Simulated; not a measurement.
# Cs2H4Pd: field gradients at two levels of theory

Cell: a Materials Project structure (computed, not necessarily an observed phase), atoms as given.

```cif
data_Cs2H4Pd
_symmetry_space_group_name_H-M 'P4_2/mnm'
_symmetry_Int_Tables_number 136
_cell_length_a 6.2729
_cell_length_b 6.2729
_cell_length_c 8.9767
_cell_angle_alpha 90.000
_cell_angle_beta 90.000
_cell_angle_gamma 90.000
loop_
_atom_site_label
_atom_site_type_symbol
_atom_site_symmetry_multiplicity
_atom_site_Wyckoff_symbol
_atom_site_fract_x
_atom_site_fract_y
_atom_site_fract_z
Cs Cs 4 d 0.5000 0.0000 0.2500
H5 H 4 f 0.1875 0.1875 0.0000
H7 H 4 e 0.0000 0.0000 0.1854
Pd Pd 2 a 0.0000 0.0000 0.0000
```

One atom of each set is listed.

First run. Method: Kohn–Sham DFT, PBE, plane waves and PAW, scalar-relativistic, 420 eV cutoff, Γ-centred 6×6×4 k-points, Fermi–Dirac smearing 0.05 eV.

```
site  V_zz (10²¹ V/m²)     η
  Cs              3.47  0.00
  H5              0.93  0.06
  H7              0.93  0.06
  Pd             18.54  0.03
```

Second run. The same atoms and settings, except that the functional is r2SCAN and the cutoff is 500 eV.

(1) Given the first result, estimate the second.

## Answers

(1) 

```tsv
site	V_zz	η	change of V_zz
Cs	3.62	0.00	+0.15
H5	0.92	0.06	-0.01
H7	0.92	0.06	-0.01
Pd	19.84	0.03	+1.30
```

The largest change of V_zz is on Pd, from 18.54 to 19.84. In per cent, |V_zz| changes by +4 on Cs, -1 on H, +7 on Pd (all sites that start above 0.5).

Without spin–orbit coupling (the program notes it for Cs and Pd) the gradients can shift by some per cent, and by up to a factor of two, as the program warns. With these PAW files V_zz is typically within 2 to 3 % of all-electron values, but misses above 10 % occur on Pd.

Of two timed runs behind this (inputs of 14 atoms), the shorter took 52 s of wall time and the longer 1.8 min, on one thread of Arm Neoverse V1. Launch command: `dft run input.yaml --threads 1 --pin off --max-ram 2560MiB --backend cpu --events-out ev --progress --plain --runs-dir out`. The hosts were shared with other jobs. The program was a development build.
